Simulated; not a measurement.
## Calculated quadrupolar parameters for TlF3

The cell is a computed structure from the Materials Project (it need not be an observed phase), taken as it stands.

Space group Pnma (No. 62); a = 5.9332, b = 7.0065, c = 4.8001 Å.

```
site  Wyckoff  site symmetry       x       y       z
  Tl       4c            .m.  0.6298  0.7500  0.9598
  F5       8d              1  0.1636  0.4333  0.3424
  F9       4c            .m.  0.5337  0.2500  0.6279
```

One atom of each set is listed.

Computed with an electronic-structure code: DFT, r2SCAN, plane waves and PAW, scalar-relativistic, 500 eV cutoff, Γ-centred 4×4×5 k-points, Fermi–Dirac smearing 0.02 eV.

V_zz is the principal component of the electric field gradient with the largest magnitude, η = (V_xx − V_yy)/V_zz and C_Q = eQV_zz/h.

| site | atoms | first shell | V_xx, V_yy, V_zz (10²¹ V/m²) | η | C_Q (MHz) |
| --- | --- | --- | --- | --- | --- |
| Tl | 4 | 8 F at 2.15–2.42 Å | 6.63, 7.78, -14.41 | 0.08 | – |
| F5 | 8 | 3 Tl at 2.24–2.42 Å | 4.70, 6.36, -11.06 | 0.15 | – |
| F9 | 4 | 2 Tl at 2.15–2.20 Å, angle 138°; also 1 Tl at 2.98 Å | -3.09, -11.19, 14.27 | 0.57 | – |

At F5 V_zz stands upright on the plane through its three neighbours (within 4°). At F9 V_zz runs parallel to the line that joins its two neighbours (within 3°).

Tl, F have no stable isotope with a ground-state quadrupole moment in the table, so no C_Q is given.

Spin–orbit coupling is left out, which by the program's warning shifts gradients at and beside Tl by some per cent, and by up to a factor of two.

The run took 59 s of wall time (59 s of CPU time) and 1.1 GiB at its peak, on 1 thread of AMD EPYC 7R43 64-Core Processor (Zen 3) (x86_64; 44 cores open to the job, memory cap 2.5 GiB, no GPU), a shared host with a load of 0.3 a core.
